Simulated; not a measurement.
A sound run on GaCo (Pm-3m), no spin polarisation (DFT, LDA, PAW with the program's default frozen-core files, scalar-relativistic):

```yaml
crystal:
  lattice:
    - [2.878, 0.0, 0.0]
    - [0.0, 2.878, 0.0]
    - [0.0, 0.0, 5.756]
  atoms:
    - { symbol: Ga, position: [0.5, 0.5, 0.25] }
    - { symbol: Ga, position: [0.5, 0.5, 0.75] }
    - { symbol: Co, position: [0.0, 0.0, 0.0] }
    - { symbol: Co, position: [0.0, 0.0, 0.5] }
kpoints:
  mp_grid: { grid: [10, 10, 5] }
scf:
  occupations: { method: fermi_dirac, width: 0.08 }
  lower_state_search: "off"
hamiltonian:
  xc: lda
  pseudopotentials: { kind: paw }
output:
  forces: true
  stress: true
  eigenvalues: true
```

It converged in 8 iterations. The run has no spin polarisation. Pressure -13.20 GPa.

The input is then changed, output keys apart:

```diff
-  mp_grid: { grid: [10, 10, 5] }
+  mp_grid: { grid: [10, 10, 5], shift: [0.5, 0.5, 0.5] }
```

**Question.** What happens?

**Answer.** Self-consistency was reached. Free energy -17540.8762 eV against -17540.8733 eV, cell moment 0.00 μB, pressure -13.20 GPa. The change did no harm here: the energy is that of the sound run to 1 meV per atom.
```
Engine: dft
Pseudopotentials: kind: paw
Pseudopotential: Ga, paw, valence charge 13, recommended cutoff 420 eV (normal), Ga.paw
Pseudopotential: Co, paw, valence charge 17, recommended cutoff 420 eV (normal), Co.paw
Functional definition: SPW92
  exchange = slater_x
  correlation = pw_c
Crystal: 4 atoms, lattice volume = 47.676 Å³
Basis set: ecut = 420 eV, 927 PW (Γ)
Bands: 36, of which v1, the nominal top of the filled ones, is band 30 counted from 1 (29 counted from 0)
Symmetry: 32 space group operations
Space group: Pm-3m (ITA 221), of the structure as read, at distance tolerance 3.6e-5 Å
k-points: 45 of 500
Non-local potential: Ga, projectors of the file, l = 0: 2, l = 1: 2, l = 2: 3, l = 3: 1
Non-local potential: Co, projectors of the file, l = 0: 3, l = 1: 2, l = 2: 3, l = 3: 1
PAW form: soft (Blöchl's): semilocal exchange-correlation on the pseudo side does not see the compensation charge
PAW frozen core: Ga, regenerated for the run's functional, and the local potential with it (the file was generated under x = pbe(κ = 0.804, μ = 0.2195149727645171), c = pbe(β = 0.06672455060314922))
[...]
  Σ components = -17540.876189   (vs F -17540.876189, Δ=0.00e0)
--- Forces (eV/Å), atoms counted from 1 ---
  atom   1  Ga     0.00000000     0.00000000     0.00000000
  atom   2  Ga     0.00000000     0.00000000     0.00000000
  atom   3  Co    -0.00000000     0.00000000     0.00000000
  atom   4  Co     0.00000000     0.00000000    -0.00000000
  max |Σ_I F_I| component: 6.30e-29 eV/Å
--- Stress (GPa, compression-positive) ---
      -13.202465      -0.000000       0.000000
       -0.000000     -13.202465       0.000000
        0.000000       0.000000     -13.202476
  P = ⅓ Tr σ = -13.2025 GPa (-132.025 kbar)
--- Band table (eV; the first three rows and the last of 45) ---
  k-point 0: bands = ["-77.3689", "-77.3662", "-41.1216", "-41.0839", "-41.0839", "-41.0838", "-41.0809", "-41.0809", "1.2878", "1.2878", "1.3383", "1.5152", "1.5196", "1.5322", "1.6144", "1.6144", "1.6165", "1.6354", "4.5433", "8.1317", "10.2188", "13.9311", "13.9311", "14.1776", "14.7322", "14.8274", "15.6849", "15.7438", "15.7438", "15.7692", "16.6006", "21.3810", "21.3810", "21.4497", "25.7628", "25.9391"]
  k-point 1: bands = ["-77.3684", "-77.3667", "-41.1144", "-41.0911", "-41.0833", "-41.0833", "-41.0815", "-41.0814", "1.2974", "1.3286", "1.3374", "1.4881", "1.5339", "1.5376", "1.5959", "1.5962", "1.6193", "1.6316", "4.9207", "6.7784", "11.9053", "13.8292", "13.9736", "14.1233", "14.8972", "14.9507", "15.4581", "15.5094", "15.7505", "15.7650", "16.7880", "19.4157", "21.9948", "22.0244", "24.4277", "24.4569"]
  k-point 2: bands = ["-77.3676", "-77.3676", "-41.1027", "-41.1027", "-41.0824", "-41.0824", "-41.0824", "-41.0824", "1.3129", "1.3129", "1.4144", "1.4144", "1.5646", "1.5646", "1.5668", "1.5668", "1.6254", "1.6254", "5.6726", "5.6726", "13.2747", "13.2747", "14.0454", "14.0454", "15.1682", "15.1682", "15.1826", "15.1826", "15.7578", "15.7578", "17.6144", "17.6144", "23.0696", "23.0696", "23.0810", "23.0810"]
  k-point 44: bands = ["-77.3623", "-77.3623", "-41.1158", "-41.1158", "-41.1158", "-41.1158", "-41.0959", "-41.0959", "1.3319", "1.3319", "1.4348", "1.4348", "1.4353", "1.4353", "1.6013", "1.6013", "1.7697", "1.7697", "10.9461", "10.9461", "12.8005", "12.8005", "12.8255", "12.8255", "15.0061", "15.0061", "16.0841", "16.0841", "16.6442", "16.6442", "17.2606", "17.2606", "18.5117", "18.5117", "20.3401", "20.3401"]
```

Of two timed runs behind this (inputs of 4 atoms), the shorter took 2.3 s of wall time and the longer 2.5 s, on 2 threads of AMD EPYC 7B13 (Zen 3). Launch command: `dft run input.yaml --threads 2 --pin off --max-ram 6144MiB --backend cpu --events-out ev --progress --plain --runs-dir out`. The hosts were shared with other jobs. The program was a development build.
